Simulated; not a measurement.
## RbCl, space group Pm-3m: a calculation of the elastic constants, step by step

Program: the program's Python interface.

Contents of `POSCAR_rbcl`:
```text
RbCl
1.0
   3.93597051    0.00000000    0.00000000
   0.00000000    3.93597051    0.00000000
   0.00000000    0.00000000    3.93597051
Rb Cl
1 1
Direct
   0.00000000    0.00000000    0.00000000
   0.50000000    0.50000000    0.50000000
```

At the Python prompt:
```pycon
>>> from dataclasses import replace
>>> import dft as az
>>> from ase.io import read
>>> import numpy as np
>>> atoms = read("POSCAR_rbcl", format="vasp")
>>> xtal = az.Crystal.from_ase(atoms)
>>> [site.symbol for site in xtal.resolved().sites]
['Rb', 'Cl']
>>> calc = xtal.calculation().functional("lda").basis(380, xc_grid=2).occupations("fixed").kpoints(6, 6, 6)
>>> rest = calc.relax(cell=True).run(threads=1, backend="cpu").lattice
DeckWarning: basis.ecutwfc = 380 eV is below the records' recommended 420 eV, and the density's cutoff is lower with it unless basis.ecutrho_ratio is high enough to keep the records' density cutoff: compare with a run at a higher cutoff
>>> relaxed = az.Crystal(lattice=az.Lattice.of(rest.cell_ang))
>>> for site in rest.sites:
...     relaxed = relaxed.atom(site.symbol, site.position_frac)
...
>>> calc = replace(calc, crystal=relaxed)
>>> print("relaxed volume {:.3f} A^3".format(abs(np.linalg.det(rest.cell_ang))))
relaxed volume 54.235 A^3
>>> out = calc.elastic("relaxed_ion").run(threads=1, backend="cpu")
>>> elastic = out.elastic
>>> print("C_ij (GPa), Voigt order xx yy zz yz xz xy")
C_ij (GPa), Voigt order xx yy zz yz xz xy
>>> for row in elastic.c_gpa:
...     print(" ".join(f"{value:8.1f}" for value in row))
...
    52.5     14.0     14.0      0.0     -0.0      0.0
    14.0     52.5     14.0      0.0     -0.0      0.0
    14.0     14.0     52.5     -0.0     -0.0      0.0
    -0.0      0.0      0.0     13.3      0.0      0.0
     0.0      0.0     -0.0     -0.0     13.3     -0.0
     0.0      0.0     -0.0      0.0      0.0     13.3
>>> print("smallest eigenvalue of C:", round(elastic.stability.min_eigenvalue_gpa, 1), "GPa; tensor positive definite:", elastic.stability.min_eigenvalue_gpa > 0)
smallest eigenvalue of C: 13.3 GPa; tensor positive definite: True
>>> if elastic.stability.min_eigenvalue_gpa > 0:
...     m = elastic.moduli
...     anisotropy = 5 * m.g_voigt_gpa / m.g_reuss_gpa + m.k_voigt_gpa / m.k_reuss_gpa - 6
...     print(f"Voigt K {m.k_voigt_gpa:.1f} G {m.g_voigt_gpa:.1f}; Reuss K {m.k_reuss_gpa:.1f} G {m.g_reuss_gpa:.1f}; universal anisotropy index {anisotropy:.3f}")
...
Voigt K 26.8 G 15.7; Reuss K 26.8 G 15.1; universal anisotropy index 0.167
```

What to keep in mind:
- These settings explore the input space; cutoff and mesh may be short of convergence.
- The cutoff lies under the one recommended for these potentials.
- Under the recommended cutoff a pressure can be off by several GPa, even in sign.
- Under fixed occupations the level called the Fermi level is the highest filled one on the SCF mesh; off the mesh a filled band can lie a little above it.
- A positive definite tensor excludes instabilities under uniform strain alone; phonons elsewhere in the zone can still be imaginary.
- The structure comes from a database of computed cells and needn't be a stable or known phase.
- Warnings are shown shortened and without file and line.
- The constants belong to the cell that was strained; where it wasn't relaxed first it may be under stress.
- Hardware and time: 16 s on 1 thread of Arm Neoverse V2, with other jobs on the host, peak memory 0.44 GiB.
